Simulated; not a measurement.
# GeS (Pnma), a vibration from a frozen displacement

Method: DFT PBE, scalar-relativistic, plane waves, PAW. The runs took a 420 eV cutoff, a Γ-centred 4×8×6 mesh and Gaussian smearing (0.05 eV). No spin polarisation. Energies are free energies at this smearing, counted from the undisturbed cell; pressure is positive in compression.

The undisturbed cell (relaxed at this level):

```
Ge S
1.0
    10.78051    0.00000    0.00000
     0.00000    3.66783    0.00000
     0.00000    0.00000    4.45042
Ge S
4 4
Direct
  0.12590 0.25000 0.13492
  0.87410 0.75000 0.86508
  0.37410 0.75000 0.63492
  0.62590 0.25000 0.36508
  0.84712 0.25000 0.50256
  0.15288 0.75000 0.49744
  0.65288 0.75000 0.00256
  0.34712 0.25000 0.99744
```

The cell holds layers and no dispersion correction was added, so their binding is poorly described.

Every Ge atom is moved by x along the Cartesian unit vector (0.000, 0.000, 1.000); the cell and all other atoms stay fixed. The cell's volume is 175.97 Å³; the moved atoms weigh 290.520 u together and the others 128.240 u. Some rows repeat others by symmetry and weren't run.

```
  x (Å)  ΔE (meV/cell) total force on the moved atoms along the move (eV/Å) pressure (GPa)
-0.3000         881.12                                                5.7002          1.7389
-0.2625         679.23                                                5.0614          1.3389
-0.2250         501.90                                                4.3914          0.9898
-0.1875         350.19                                                3.6956          0.6926
-0.1500         224.98                                                2.9798          0.4482
-0.1125         126.92                                                2.2480          0.2573
-0.0750          56.52                                                1.5048          0.1206
-0.0375          14.15                                                0.7542          0.0384
 0.0000           0.00                                                0.0000          0.0110
 0.0375          14.15                                               -0.7542          0.0384
 0.0750          56.52                                               -1.5048          0.1206
 0.1125         126.92                                               -2.2480          0.2573
 0.1500         224.98                                               -2.9798          0.4482
 0.1875         350.19                                               -3.6956          0.6926
 0.2250         501.90                                               -4.3914          0.9898
 0.2625         679.23                                               -5.0614          1.3389
 0.3000         881.12                                               -5.7002          1.7389
```

Q: What frequency belongs to this motion?

A: The force constant is k = −dF/dx = 20.112 eV/Å², from the parabola through x = -0.0375, 0 and 0.0375. In every cell the moved atoms swing against the rest, so the mass is μ = m₁m₂/(m₁ + m₂) = 88.968 u, and ν̃ = 521.5 cm⁻¹ × √(|k|/μ) = 248 cm⁻¹. The pattern needn't be a normal mode: ν̃² is then a weighted mean of the squared nonzero frequencies at the zone centre of this cell, taken without macroscopic field, so it lies between the lowest and the highest of them.

Q: How far does the harmonic law reach?

A: At x = -0.300 Å, kx²/2 = 905.04 meV against the computed 881.12 meV (-2.6 %): the well is still close to harmonic there.

Q: The pressure changes with x². What does that say about the frequency under compression?

A: With E = k(V)x²/2, k ∝ V^(−2γ) and x scaling with the cell as V^(1/3), P − P0 = −∂E/∂V = (2γ − 2/3) ΔE/V. At x = 0.0750 Å, V(P − P0) = 175.97 × 0.10961 / 160.2 eV = 120.39 meV and ΔE = 56.52 meV, so γ = 1/3 + V(P − P0)/(2ΔE) = 1.40. This is the Grüneisen parameter of the motion under uniform scaling of the cell: shrinking the cell evenly by 1 % in volume raises the frequency by about 1.40 %.

Cost: 9 runs of about 6 core-minutes in all, on Intel Xeon Processor @ 2.70GHz (shared hosts).

The restoring force comes mainly from the strong, polar covalent Ge–S bonds within the layers. The displacement lies in the layer plane, so the weak contacts between layers probably contribute little to the 248 cm⁻¹. Inversion exchanges Ge atoms whose short bonds are compressed with others whose bonds are stretched. This makes the energy even in x and removes the cubic term, although the individual bonds remain anharmonic. That anharmonicity reappears in the pressure: compressed bonds push outward more than stretched ones pull inward, which explains the positive Grüneisen parameter. The slight softening at large amplitude suggests that Ge partly exchanges short bonds for longer contacts across the layer, as expected for a lone-pair distorted structure derived from rock salt.

The value of 1.40 shouldn't be carried over directly to hydrostatic compression. A layered crystal yields first between its layers, leaving the stiff bonds less shortened than under uniform scaling, so the frequency of this motion would probably rise less for the same loss of volume.
